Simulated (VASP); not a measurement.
Runs of VASP 6.6.1 on HgS. Symmetry: F-43m, No. 216, cubic system. The conventional cell has a = 5.852 Å, b = 5.852 Å, c = 5.852 Å, α = 90.00°, β = 90.00°, γ = 90.00°. Hg (site symmetry -43m) has 4 S at 2.53 Å as nearest neighbours. S (site symmetry -43m) is surrounded by 4 Hg at 2.53 Å. Measurements of this composition are mostly on another form, of space group No. 152.

```tsv
task	level	cell	k mesh	cutoff (eV)	grid for exact exchange (PRECFOCK)	screening parameter	mesh quality	gap on the mesh (eV)	pressure (GPa)	relaxed volume (Å³/atom)
relaxation of cell and atoms	PBEsol+D3	relaxed	8 × 8 × 8	600	-	-	not flagged	none	0.0	24.66
relaxation of cell and atoms	PBE+D3(BJ)	relaxed	8 × 8 × 8	600	-	-	not flagged	none	0.0	26.00
relaxation of cell and atoms	HSE06	relaxed	4 × 4 × 4	600	Fast	0.2 1/A	coarse	0.40	0.0	26.16
relaxation of cell and atoms	PBE+TS	relaxed	8 × 8 × 8	600	-	-	not flagged	none	0.0	26.11
relaxation of cell and atoms	PBE+D3	relaxed	8 × 8 × 8	600	-	-	not flagged	none	-0.1	25.84
band structure	HSE06	as given	4 × 4 × 4	520	Fast	0.2 1/A	coarse	0.48	(b)	-
relaxation of cell and atoms	PBE+D4	relaxed	8 × 8 × 8	600	-	-	not flagged	none	0.0	26.01
relaxation of cell and atoms	PBEsol+D3(BJ)	relaxed	8 × 8 × 8	600	-	-	not flagged	none	0.0	(a)
```

Alike in all rows: potentials or basis VASP PAW PBE potentials, release 64 (Hg, S); no spin polarisation; smearing fermi-dirac 0.05 eV.

Question: Estimate the missing entries.

Answer: (a) 24.80; (b) 2.8.

Caveats: some runs use coarse meshes; pairwise dispersion overbinds metals, which lowers pressure and volume (some runs); the PAW data sets were made with another functional, which shifts forces and pressure a little (some runs); spin-orbit coupling is left out, which moves the levels of the heavy elements (some runs); atom-pairwise D2, TS and ULG terms overbind metals (some runs).

A k mesh can miss the band edges, and the runs leave out spin-orbit coupling on Hg.

A gap of «none» marks a metal or a gap under the smearing width.

Cost: 8 timed runs behind this (inputs of 2 atoms) took 27 s to 21 min of wall time each (median 45 s), on one MPI rank of AMD EPYC 9R45 (Zen 5) or Intel Xeon Platinum 8488C (Sapphire Rapids). For example: PBEsol+D3 cell relaxation, 27 s; PBEsol+D3(BJ) cell relaxation, 30 s; PBE+D4 cell relaxation, 33 s; PBE+D3(BJ) cell relaxation, 46 s; HSE06 cell relaxation, 4.6 min; HSE06 band structure, 21 min. Launch command: `mpirun -np 1 vasp_std > vasp.out`. The times give a sense of scale, and aren't a controlled comparison. The hosts were shared with other jobs, which can slow a run.
